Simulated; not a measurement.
# Ba₃MgTa₂O₉ — 135Ba nuclear quadrupole resonance

Cell: a computed structure from the Materials Project (it need not be an observed phase).

Space group P-3m1 (No. 164); a = 5.8434, c = 7.1787 Å, γ = 120.00°.

| site | Wyckoff | site symmetry | x | y | z |
| --- | --- | --- | --- | --- | --- |
| Ba1 | 2d | 3m. | 0.3333 | 0.6667 | 0.6641 |
| Ba2 | 1a | -3m. | 0.0000 | 0.0000 | 0.0000 |
| Mg | 1b | -3m. | 0.0000 | 0.0000 | 0.5000 |
| Ta | 2d | 3m. | 0.3333 | 0.6667 | 0.1768 |
| O7 | 6i | .m. | 0.8279 | 0.1721 | 0.6754 |
| O13 | 3e | .2/m. | 0.5000 | 0.0000 | 0.0000 |

One atom of each set is listed.

All values are calculated (DFT, PBE, plane waves and PAW, scalar-relativistic, 420 eV cutoff, Γ-centred 5×5×3 k-points, Fermi–Dirac smearing 0.02 eV), not measured.

135Ba: I = 3/2, Q = 153.0 mb (year-2017 value). Static lattice, zero field.

Sites with a gradient: Ba1 (2 atoms; 12 O at 2.92–2.94 Å); Ba2 (1 atom; 12 O at 2.91–2.92 Å).

Task: The simulated spectrum has lines at 1.03, 1.22 MHz. Sort them into the sets that belong together, and say which site each set most likely comes from.

Result: For I = 3/2 there is one line, ν = (|C_Q|/2)(1 + η²/3)^½. Ba1: 1.03 MHz (|C_Q| = 2.05 MHz, η = 0.00). Ba2: 1.22 MHz (|C_Q| = 2.44 MHz, η = 0.00).

The sites follow from the calculation. An axis of threefold or higher order runs through Ba1 and Ba2, so V_zz lies along it and η is zero. Like point charges on the first shell alone (each adding as 1/d³) would give the same order.

Without spin–orbit coupling (the program notes it for Ba) the gradients can shift by some per cent, and by up to a factor of two, as the program warns.

The run took 18 s of wall time (18 s of CPU time) and 0.64 GiB at its peak, on 1 thread of Arm Neoverse V2 (aarch64; 8 cores open to the job, memory cap 2.5 GiB, no GPU), a shared host with a load of 0.3 a core.
